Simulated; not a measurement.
## ZnIn2S4: ³³S nuclear quadrupole resonance

Cell: a COD entry, atoms as given.

```cif
data_ZnIn2S4
_symmetry_space_group_name_H-M 'P-3m1'
_symmetry_Int_Tables_number 164
_cell_length_a 3.8500
_cell_length_b 3.8500
_cell_length_c 24.6800
_cell_angle_alpha 90.000
_cell_angle_beta 90.000
_cell_angle_gamma 120.000
loop_
_atom_site_label
_atom_site_type_symbol
_atom_site_symmetry_multiplicity
_atom_site_Wyckoff_symbol
_atom_site_fract_x
_atom_site_fract_y
_atom_site_fract_z
Zn Zn 2 d 0.3333 0.6667 0.5940
In3 In 2 c 0.0000 0.0000 0.2500
In5 In 2 d 0.3333 0.6667 0.0941
S7 S 2 d 0.3333 0.6667 0.1938
S9 S 2 d 0.3333 0.6667 0.9375
S11 S 2 d 0.3333 0.6667 0.6935
S13 S 2 d 0.3333 0.6667 0.4375
```

One atom of each set is listed.

All values are calculated (DFT, PBE, plane waves and PAW, scalar-relativistic, 420 eV cutoff, Γ-centred 10×10×2 k-points, Fermi–Dirac smearing 0.05 eV), not measured.

³³S: I = 3/2, Q = -69.40 mb (year-2017 value). Static lattice, zero field.

Q: Predict the zero-field ³³S lines of each site.

A: For I = 3/2 there is one line, ν = (|C_Q|/2)(1 + η²/3)^½.

```
site  atoms  V_zz (10²¹ V/m²)  C_Q (MHz)     η  line frequencies (MHz)
  S7      2              7.38      -12.4  0.00                    6.20
  S9      2            -10.88       18.3  0.00                    9.13
 S11      2              0.18     -0.305  0.00                   0.153
 S13      2             -6.64       11.1  0.00                    5.57
```

An axis of threefold or higher order runs through S7, S9, S11 and S13, so V_zz lies along it and η is zero.

At this cell the PBE pressure is 6 GPa, so with PBE the cell would grow if it were relaxed. The largest force is 2.0 eV/Å, so the atoms aren't at the calculated equilibrium and relaxing them would move these values. With no gap above 0.1 eV, as in a metal, the gradients can converge slowly in k. Without spin–orbit coupling (the program notes it for In) the gradients can shift by some per cent, and by up to a factor of two, as the program warns. Semilocal functionals make gaps too small and can close them, so the real compound need not be a metal.

Cost: a run of the calculation behind this (14 atoms in its input) took 53 s on one thread of Arm Neoverse V2. Launch command: `dft run input.yaml --threads 1 --pin off --max-ram 2560MiB --backend cpu --events-out ev --progress --plain --runs-dir out`. The host was shared, so the time is rough. The program was a development build.
